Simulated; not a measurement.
The calculation used DFT PBE, scalar-relativistic, plane waves, PAW. Settings: cutoff 420 eV, Γ-centred meshes spaced at most about 0.3 Å⁻¹, and about 0.25 Å⁻¹ or finer for metals (2π included), Gaussian smearing. No spin polarisation in the final relaxations.

Temperature and zero-point effects are left out. Lower structures may exist.

Problem. Which of these relaxed structures of Nb4C3 is the lowest in energy?
1. Space group Im-3m (No. 229), cubic, a = 5.551 Å. Nb has 6 C at 2.40 Å and 6 Nb at 2.78 Å; C is surrounded by 8 Nb at 2.40 Å and 4 C at 2.78 Å.
2. Space group Pm-3m (No. 221), cubic, a = 4.451 Å. Around Nb on a site of symmetry 4/mmm lie 4 C at 2.23 Å; Nb on a site of symmetry m-3m is surrounded by 6 C at 2.23 Å; C is surrounded by 6 Nb at 2.23 Å.
3. Space group R-3m (No. 166), trigonal, a = 3.149 Å, c = 30.688 Å. Nb on its first site has 6 C at 2.23–2.26 Å; Nb on its second site is surrounded by 3 C at 2.17 Å; around C on a site of symmetry 3m lie 6 Nb at 2.17–2.23 Å; around C on a site of symmetry -3m lie 6 Nb at 2.26 Å.

Solution. 3. It has space group R-3m (No. 166); the next, 2, with space group Pm-3m (No. 221), lies 117 meV/atom higher. Counting C atoms around Nb (those within 1.25 times the shortest such distance or 1.15 times the sum of covalent radii; a slash parts the counts of unlike sites), the lowest has Nb 3/6 and the next has Nb 4/6.

The R-3m cell at 12.5 Å³/atom was relaxed from a Materials Project cell. The Pm-3m cell at 12.6 Å³/atom was relaxed from a Materials Project cell. Cells relaxed within their symmetry can be saddle points. Some candidate types were left out of the draw beforehand, so a known form may be missing.

Timing: 3 of the runs behind this (PBE cell relaxation; inputs of 7 atoms) took 23 s to 2.9 min of wall time each, on one thread of AMD EPYC 7R43 (Zen 3). Launch command: `dft run input.yaml --threads 1 --pin off --max-ram 2560MiB --backend cpu --events-out ev --progress --plain --runs-dir out`. The hosts were shared, and the program was a development build.
